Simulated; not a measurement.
# A family in space group P6/mmm

The calculation used an electronic-structure code, DFT, PBE, all-electron LAPW, scalar-relativistic.

All cells have space group P6/mmm and are held fixed (conventional cell and sites). Prototypes and MP cells are computed structures that needn't be known or stable phases of these compounds. Gaps are the smallest over the k mesh and a high-symmetry path; Bader charges come from PAW runs of the same cells. Open d or f shells run without spin or U come out metallic where the real compound may not be. Semilocal functionals give too small gaps and can close them; gaps under 0.4 eV may also close off the mesh. Rows with a moment start ferromagnetic; other orders may lie lower, and can open a gap.

Spin–orbit coupling is left out, though it moves levels of the heavy atoms by tenths of an eV or more.

Semilocal functionals without a Hubbard term describe localised f shells poorly; where the shell is localised, the real material differs.

ZrB2: a = 3.16 Å, b = 3.16 Å, c = 3.52 Å, α = 90.00°, β = 90.00°, γ = 120.00°; Zr 1a (0.000 0.000 0.000), B 2d (0.333 0.667 0.500); 12×12×9 mesh, smearing 0.05 eV, COD 1510856, reported
CrB2: a = 2.97 Å, b = 2.97 Å, c = 3.07 Å, α = 90.00°, β = 90.00°, γ = 120.00°; Cr 1a (0.000 0.000 0.000), B 2d (0.333 0.667 0.500); 14×14×12 mesh, smearing 0.05 eV, COD 1510641, reported
TiB2: a = 3.03 Å, b = 3.03 Å, c = 3.23 Å, α = 90.00°, β = 90.00°, γ = 120.00°; Ti 1a (0.000 0.000 0.000), B 2d (0.333 0.667 0.500); 15×15×13 mesh, smearing 0.08 eV, COD 2002799, reported
YbB2: a = 3.25 Å, b = 3.25 Å, c = 3.73 Å, α = 90.00°, β = 90.00°, γ = 120.00°; Yb 1a (0.000 0.000 0.000), B 2d (0.333 0.667 0.500); 13×13×10 mesh, smearing 0.05 eV, COD 1510855, reported
MgB2: a = 3.09 Å, b = 3.09 Å, c = 3.52 Å, α = 90.00°, β = 90.00°, γ = 120.00°; Mg 1a (0.000 0.000 0.000), B 2d (0.333 0.667 0.500); 12×12×9 mesh, smearing 0.05 eV, COD 1000026, reported
HfB2: a = 3.14 Å, b = 3.14 Å, c = 3.48 Å, α = 90.00°, β = 90.00°, γ = 120.00°; Hf 1a (0.000 0.000 0.000), B 2d (0.333 0.667 0.500); 13×13×11 mesh, smearing 0.05 eV, COD 1510711, reported

| compound | P (GPa) | gap (eV) | cell moment (μB) | Bader charges (e) |
| --- | --- | --- | --- | --- |
| ZrB2 | 2.4 | none | unpolarised run | Zr +1.56, B -0.78 |
| TiB2 | 0.3 | none | unpolarised run | Ti +1.45, B -0.72 |
| YbB2 | 2.2 | none | unpolarised run | Yb +1.37, B -0.69 |
| MgB2 | -1.1 | none | unpolarised run | Mg +1.63, B -0.82 |
| HfB2 | 1.4 | none | unpolarised run | Hf +1.60, B -0.80 |

Problem. Predict the row of CrB2 (spin-polarised from parallel starts).

Solution. P (GPa): -4.5, gap (eV): none, cell moment (μB): 1.2, Bader charges (e): Cr +1.04, B -0.52.

Run times: 12 timed runs behind this (inputs of 3 atoms) needed 6.2 to 64 s of wall time each (median 23 s), on one thread (processor not recorded). The program was a development build.
